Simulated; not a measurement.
# Trial inputs on CsHgCl3

The reference input for the program (plane-wave DFT with PAW):

```yaml
crystal:
  lattice:
    - [5.44, 0.0, 0.0]
    - [0.0, 5.44, 0.0]
    - [0.0, 0.0, 5.44]
  atoms:
    - { symbol: Cs, position: [0.0, 0.0, 0.0] }
    - { symbol: Hg, position: [0.5, 0.5, 0.5] }
    - { symbol: Cl, position: [0.0, 0.5, 0.5] }
    - { symbol: Cl, position: [0.5, 0.0, 0.5] }
    - { symbol: Cl, position: [0.5, 0.5, 0.0] }
basis:
  ecutwfc: 420
kpoints:
  mp_grid: { grid: [4, 4, 4] }
hamiltonian:
  xc: pbe
scf:
  occupations: { method: gaussian, width: 0.1 }
output:
  forces: true
  stress: true
  eigenvalues: true
```

Command:

```bash
dft run input.yaml --threads 1 --pin off --max-ram 1331MiB --backend cpu --events-out ev --progress --plain --runs-dir out
```

The run converges in 6 SCF iterations on 10 irreducible k-points: pressure -0.64 GPa, no gap.

Settings here are deliberately varied, not converged. Each trial's input is given as a difference from the reference's; energies are extrapolated to zero smearing where there is one, and pressure is positive in compression.

Trial 1:

```diff
 kpoints:
-  mp_grid: { grid: [4, 4, 4] }
+  mp_grid: { grid: [2.5, 2, 2] }
 scf:
-  occupations: { method: gaussian, width: 0.1 }
+  occupations: { method: gaussian }
+  max_iter: 77
+magnetization:
+  spin_polarized: true
+  initial_magnetization: 2.0
+  spin_locking: { lock_magnetization: hard }
```

How does this run end?

The program refuses the input:

```text
Error: YAML parse error: error: line 15 column 21: invalid u32
```

Next try, with these keys changed back:

```diff
 kpoints:
-  mp_grid: { grid: [2.5, 2, 2] }
+  mp_grid: { grid: [4, 4, 4] }
```

The run converges in 11 SCF iterations on 10 irreducible k-points: energy 596 meV per atom above the reference, pressure 3.24 GPa, no gap, cell moment 2.00 μB. It warns that the SCF threshold is loose for the stress.